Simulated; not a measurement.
Input of a run:

The input input.yaml:

```yaml
crystal:
  lattice:
    - [3.9012, 0.0, 0.0]
    - [0.0, 3.9012, 0.0]
    - [0.0, 0.0, 3.9012]
  atoms:
    - { symbol: Ta, position: [0.0, 0.0, 0.0] }
    - { symbol: F, position: [0.0, 0.0, 0.5] }
    - { symbol: F, position: [0.0, 0.5, 0.0] }
    - { symbol: F, position: [0.5, 0.0, 0.0] }
hamiltonian:
  xc: blyp
  pseudopotentials: { kind: paw }
kpoints:
  mp_grid: { grid: [5, 5, 5] }
scf:
  occupations: { method: fermi_dirac, width: 0.05 }
output:
  forces: true
  stress: true
  eigenvalues: true
relax:
  f_tol: 0.01
  max_steps: 40
  cell: { stress_tol: 0.05 }
```

Potentials or basis: built-in PAW.

Run with:

```console
$ dft run input.yaml --threads 2 --pin off --max-ram 5632MiB --backend cpu --events-out ev --progress --plain --runs-dir out
```

(1) Predict the band gap on the k mesh.

(2) Predict the relaxed cell.

Results:

(1) none (metal or under the smearing width).

(2) a = 4.160 Å, b = 4.160 Å, c = 4.160 Å, α = 90.00°, β = 90.00°, γ = 90.00°.

Time and hardware: the BLYP cell relaxation behind this (4 atoms in its input) took 7 s (wall time) on 2 threads of Arm Neoverse V1, with a peak memory of 0.31 GiB. The host was shared with other jobs. The program was a development build.
